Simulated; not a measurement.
Runs of the program on FeO (Wuestite). It takes space group R-3m (No. 166, trigonal). The conventional cell has a = 3.038 Å, b = 3.038 Å, c = 7.559 Å, α = 90.00°, β = 90.00°, γ = 120.00°. Around Fe (site symmetry -3m) lie 6 O at 2.16 Å. O (site symmetry -3m) has 6 Fe at 2.16 Å as nearest neighbours.

```csv
task,level,spin,cutoff (eV),points for each segment of the path,gap on the mesh (eV),pressure (GPa),moment (μB)
single point,PBEsol,off,420,-,none,-34.3,-
single point,PBEsol,"collinear, random start",420,-,none,-9.4,4.00
band structure,LDA,"collinear, ferromagnetic start",420,14,none,-16.4,4.00
single point,PBEsol,"collinear, ferromagnetic start",420,-,none,-9.4,4.00
band structure,r2SCAN,"collinear, ferromagnetic start",500,14,none,(a),4.00
band structure,PBE,"collinear, ferromagnetic start",420,14,none,-1.2,4.00
```

Alike in all rows: potentials or basis built-in PAW; cell as given; k mesh 11 × 11 × 11; smearing fermi-dirac 0.05 eV.

Question: Fill in the values left out.

Answer: (a) -5.8.

Caveats: semilocal functionals often make such compounds metallic where correlation or magnetic order opens a gap, which also shifts bond lengths; the PAW data sets come from PBE, with cores solved anew for the run's functional, which leaves a small shift of forces and pressure (some runs); a cell with one magnetic atom can't hold antiferromagnetic order, which such compounds often take (some runs); the pressure on the cell as given is tens of GPa (some runs); the magnetic or orbital state may not be the lowest (some runs).

A gap of «none» marks a metal or a gap under the smearing width.

Wall-clock times with 2 atoms in the input: PBEsol single point (3 runs), 1.5 to 4.3 s each on 2 threads; PBE band structure, 6.3 s on 2 threads; LDA band structure, 11 s on one thread; r2SCAN band structure, 81 s on 2 threads. They ran on various AMD EPYC and Intel Xeon processors. The times give a sense of scale, and aren't a controlled comparison. The hosts were shared with other jobs. The program was a development build.
